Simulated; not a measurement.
# TaAs2: the cell at several levels of theory

An exercise on one series of results from a longer session: the logs are not shown, and one member is left open.

Code: an electronic-structure code. PAW datasets, plane waves, zero pressure. The values are computed, spin-unpolarised, and not measurements.

**The system as given**

Space group C2/m (No. 12), monoclinic; conventional cell a = 9.367 Å, b = 3.420 Å, c = 7.801 Å, β = 119.8°, 18.07 Å³ an atom. Ta has 8 As at 2.67–2.74 Å and 1 Ta at 3.02 Å; As has 1 As at 2.43 Å and 3 Ta at 2.67 Å; As has 5 Ta at 2.71–2.74 Å and 3 As at 2.96–3.06 Å.

Structure file:

```cif
data_structure
_symmetry_space_group_name_H-M 'C2/m'
_symmetry_Int_Tables_number 12
_cell_length_a 9.3675
_cell_length_b 3.4199
_cell_length_c 7.8006
_cell_angle_alpha 90.000
_cell_angle_beta 119.782
_cell_angle_gamma 90.000
_cell_volume 216.89
loop_
_atom_site_label
_atom_site_type_symbol
_atom_site_symmetry_multiplicity
_atom_site_Wyckoff_symbol
_atom_site_fract_x
_atom_site_fract_y
_atom_site_fract_z
_atom_site_occupancy
Ta1 Ta 4 i 0.34251 0.50000 0.80384 1
As1 As 4 i 0.13975 0.00000 0.52784 1
As2 As 4 i 0.09435 0.50000 0.89408 1
```

Set-up of the first run:

Contents of input.yaml:

```yaml
crystal:
  lattice:
    - [4.683749572, -1.7099525662, 0.0]
    - [4.683749572, 1.7099525662, 0.0]
    - [-3.8745662758, 0.0, 6.7702717248]
  atoms:
    - { symbol: Ta, position: [0.84251006, 0.84251006, 0.80383671] }
    - { symbol: Ta, position: [0.15748994, 0.15748994, 0.19616329] }
    - { symbol: As, position: [0.13975319, 0.13975319, 0.52783753] }
    - { symbol: As, position: [0.86024681, 0.86024681, 0.47216247] }
    - { symbol: As, position: [0.5943456, 0.5943456, 0.89408287] }
    - { symbol: As, position: [0.4056544, 0.4056544, 0.10591713] }
kpoints:
  mp_grid: { grid: [8, 8, 4] }
hamiltonian:
  xc: pbe
scf:
  occupations: { method: fermi_dirac, width: 0.02 }
relax:
  f_tol: 0.005
  cell: {}
output:
  write_density: true
  write_potential: true
  elf: true
  volumetric_format: npy
```

On the command line:

```
$ dft run input.yaml --threads 2 --pin off --max-ram 29491MiB --backend cpu --events-out ev --progress --plain --runs-dir out
```

Steps of the session up to this table: PBE: cell and atoms; r2SCAN: cell and atoms; Relaxation with PBEsol; Relaxing with LDA.

One table of the session follows, with a row left open; its other results are not shown here.

| level | a (Å) | b (Å) | c (Å) | volume (Å³/atom) |
| --- | --- | --- | --- | --- |
| PBE | ? | ? | ? | ? |
| r2SCAN | 9.364 | 3.419 | 7.798 | 18.054 |
| PBEsol | 9.334 | 3.370 | 7.746 | 17.641 |
| LDA | 9.271 | 3.349 | 7.692 | 17.294 |

Q: Estimate the row for PBE from the others.

The run gave: a (Å): 9.437; b (Å): 3.419; c (Å): 7.838; volume (Å³/atom): 18.304. In the column «a (Å)» it is the highest.

Wall time of the runs with 6 atoms in the input: PBE relaxation, 47 s; PBEsol relaxation, 60 s; LDA relaxation, 61 s; r2SCAN relaxation, 99 s. They ran on 2 threads of AMD EPYC 7R13 (Zen 3). This isn't a like-for-like benchmark. The hosts were shared, so the times are rough. The program was a development build.
